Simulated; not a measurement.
# Li2Se: the effect of functional

The system is Li2Se.

```
CELL_PARAMETERS angstrom
0.00000 2.96192 2.96192
2.96192 0.00000 2.96192
2.96192 2.96192 0.00000
ATOMIC_POSITIONS crystal
Se 0.00000 0.00000 0.00000
Li 0.75000 0.75000 0.75000
Li 0.25000 0.25000 0.25000
```

The cell isn't the ideal one: volume scaled by 0.96.

Alike in all runs:

| Property | Result |
| --- | --- |
| Program | unnamed code |
| Task | single point |
| Potentials or basis | all-electron LAPW, scalar-relativistic |
| Basis error allowed | 0.002 eV/atom |
| k mesh | 8 × 8 × 8 |
| Occupations | fermi-dirac, width 0.05 eV |
| Spin | no spin polarisation |

```csv
functional,cutoff,gap on the mesh (eV),pressure (GPa)
LDA,157 eV (chosen from the basis error),2.78,-1.3
PBEsol,156 eV (chosen from the basis error),?,?
r2SCAN,156 eV (chosen from the basis error),3.46,1.2
```

Task: What does the run with functional PBEsol give?

Result: gap on the mesh 2.81 eV; pressure 0.4 GPa.

A k mesh can miss the band edges.

Timing: 3 timed runs behind this (inputs of 3 atoms) took 1.9 to 2.9 s of wall time each, on 2 threads of Arm Neoverse V1 or Arm Neoverse V2. The hosts were shared, so the times are rough. The program was a development build.
